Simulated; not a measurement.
Input and command of a plane-wave DFT calculation:

```yaml
crystal:
  lattice:
    - [0.0, 2.9724684327, 2.9724684327]
    - [2.9724684327, 0.0, 2.9724684327]
    - [2.9724684327, 2.9724684327, 0.0]
  atoms:
    - { symbol: "Y", position: [0.0, 0.0, 0.0] }
    - { symbol: Se, position: [0.5, 0.5, 0.5] }
basis:
  ecutwfc: 500
kpoints:
  mp_grid: { grid: [12, 12, 12] }
hamiltonian:
  xc: r2scan
scf:
  occupations: { method: gaussian, width: 0.1 }
output:
  forces: true
  stress: true
  eigenvalues: true
```

```bash
dft run input.yaml --threads 1 --pin off --max-ram 2560MiB --backend cpu --events-out ev --progress --plain --runs-dir out
```

Processor: Arm Neoverse V1, 1 thread, on a host shared with other jobs.

Problem. Estimate time, memory and problem size.

Solution. About 10 s on 1 thread of Arm Neoverse V1, on a shared host, peak memory 0.51 GiB. It solves 18 bands at 72 k points (the mesh reduced by symmetry) with about 1363 plane waves, in 7 SCF iterations.
